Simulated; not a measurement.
## How much do the gradients of WF6 with oxygen replacing F depend on the method?

Cell: a supercell of WF6 (space group Pnma) built from a computed structure from the Materials Project (it need not be an observed phase), with the ions relaxed around the defect (PBE).

Space group Cm (No. 8); a = 9.9248, b = 17.0774, c = 10.6163 Å, β = 117.87°.

| site | Wyckoff | site symmetry | x | y | z |
| --- | --- | --- | --- | --- | --- |
| W1 | 2a | m | 0.7669 | 0.5000 | 0.3706 |
| W2 | 2a | m | 0.7703 | 0.0000 | 0.3775 |
| W3 | 4b | 1 | 0.8946 | 0.2486 | 0.1258 |
| W5 | 4b | 1 | 0.9849 | 0.2509 | 0.6284 |
| W7 | 2a | m | 0.8513 | 0.5000 | 0.8731 |
| W8 | 2a | m | 0.8464 | 0.0000 | 0.8795 |
| F9 | 4b | 1 | 0.9616 | 0.3282 | 0.7385 |
| F10 | 4b | 1 | 0.9636 | 0.8244 | 0.7417 |
| F11 | 4b | 1 | 0.7197 | 0.9216 | 0.7536 |
| F12 | 4b | 1 | 0.7178 | 0.4230 | 0.7614 |
| F13 | 4b | 1 | 0.7883 | 0.5768 | 0.2585 |
| F14 | 4b | 1 | 0.2916 | 0.5766 | 0.2643 |
| F15 | 4b | 1 | 0.0293 | 0.6748 | 0.2391 |
| F16 | 4b | 1 | 0.5283 | 0.6723 | 0.2397 |
| O | 2a | m | 0.7585 | 0.0000 | 0.9864 |
| F18 | 2a | m | 0.7655 | 0.5000 | 0.9942 |
| F19 | 4b | 1 | 0.7760 | 0.2503 | 0.5102 |
| F21 | 4b | 1 | 0.9866 | 0.7512 | 0.0094 |
| F23 | 2a | m | 0.9753 | 0.5000 | 0.4873 |
| F24 | 2a | m | 0.9789 | 0.0000 | 0.4928 |
| F25 | 2a | m | 0.9396 | 0.5000 | 0.7532 |
| F26 | 2a | m | 0.9482 | 0.0000 | 0.7565 |
| F27 | 4b | 1 | 0.6940 | 0.7507 | 0.7438 |
| F29 | 4b | 1 | 0.8034 | 0.2501 | 0.2439 |
| F31 | 2a | m | 0.5581 | 0.5000 | 0.2581 |
| F32 | 2a | m | 0.0611 | 0.5000 | 0.2580 |
| F33 | 4b | 1 | 0.9867 | 0.5769 | 0.9838 |
| F34 | 4b | 1 | 0.4916 | 0.5780 | 0.9855 |
| F35 | 4b | 1 | 0.5066 | 0.6738 | 0.5161 |
| F36 | 4b | 1 | 0.0055 | 0.6736 | 0.5131 |
| F37 | 4b | 1 | 0.7622 | 0.3263 | 0.0150 |
| F38 | 4b | 1 | 0.7561 | 0.8260 | 0.0142 |
| F39 | 4b | 1 | 0.7463 | 0.4233 | 0.4843 |
| F40 | 4b | 1 | 0.7450 | 0.9227 | 0.4861 |

One atom of each set is listed; the run and its k-mesh use a cell of 56 atoms with edges of 9.88, 10.62, 12.69 Å.

First run. Computed with an electronic-structure code: DFT, PBE, plane waves and PAW, scalar-relativistic, 420 eV cutoff, Γ-centred 3×3×3 k-points, Fermi–Dirac smearing 0.01 eV, cell charge -1.

| site | V_zz (10²¹ V/m²) | η |
| --- | --- | --- |
| W3 | 2.17 | 0.95 |
| W8 | -39.8 | 0.01 |
| F9 | 4.67 | 0.15 |
| F10 | 3.99 | 0.06 |
| F11 | 7.23 | 0.77 |
| F12 | 4.87 | 0.08 |
| F14 | 4.87 | 0.09 |
| O | -6.30 | 0.00 |
| F18 | 4.40 | 0.04 |
| F21 | 4.75 | 0.08 |
| F23 | 4.41 | 0.02 |
| F24 | 4.77 | 0.03 |
| F25 | 4.70 | 0.03 |
| F34 | 7.19 | 0.76 |

Second run. The same atoms and settings, except that the functional is r2SCAN and the cutoff is 500 eV.

(1) What does the second run give?

## Answers

(1) 

| site | V_zz | η | change of V_zz |
| --- | --- | --- | --- |
| W3 | 2.18 | 0.95 | +0.01 |
| W8 | -38.6 | 0.01 | +1.16 |
| F9 | 5.08 | 0.14 | +0.41 |
| F10 | 4.42 | 0.06 | +0.43 |
| F11 | 7.54 | 0.73 | +0.31 |
| F12 | 5.29 | 0.08 | +0.42 |
| F14 | 5.29 | 0.09 | +0.42 |
| O | -6.23 | 0.00 | +0.07 |
| F18 | 4.82 | 0.03 | +0.42 |
| F21 | 5.16 | 0.08 | +0.41 |
| F23 | 4.83 | 0.03 | +0.42 |
| F24 | 5.19 | 0.02 | +0.42 |
| F25 | 5.12 | 0.03 | +0.42 |
| F34 | 7.48 | 0.72 | +0.29 |

The largest change of V_zz is on W8, from -39.8 to -38.6. In per cent, |V_zz| changes by -3 to 0 on W, +4 to +11 on F, -1 on O (all sites that start above 0.5). The table leaves out 20 of the 34 sites, with |V_zz| up to 5.57; their tensors move by 0.42 at most along any direction. The statements above cover all sites.

The defect repeats with the cell of 56 atoms, so it feels its images: sites between two images don't show the values beside a lone defect, and zeros or small values of η there can come from the images' arrangement. F and W carry a gradient in the pure host already, so the values there aren't the defect's effect alone. The relaxation keeps the site symmetry m of the start, so the impurity can move only within its mirror plane; a start off the site could end lower. A uniform background compensates the cell's charge. Without spin–orbit coupling the gradients at and beside W can be off by some per cent, at some sites by more.

Of two timed runs behind this (inputs of 56 atoms), the shorter needed 5.1 min of wall time and the longer 9.3 min, on 4 threads of Intel Xeon Platinum 8259CL (Skylake/Cascade Lake). Launch command: `dft run input.yaml --threads 4 --pin off --max-ram 8192MiB --backend cpu --events-out ev --progress --plain --runs-dir out`. The machines were shared with other jobs. The program was a development build.
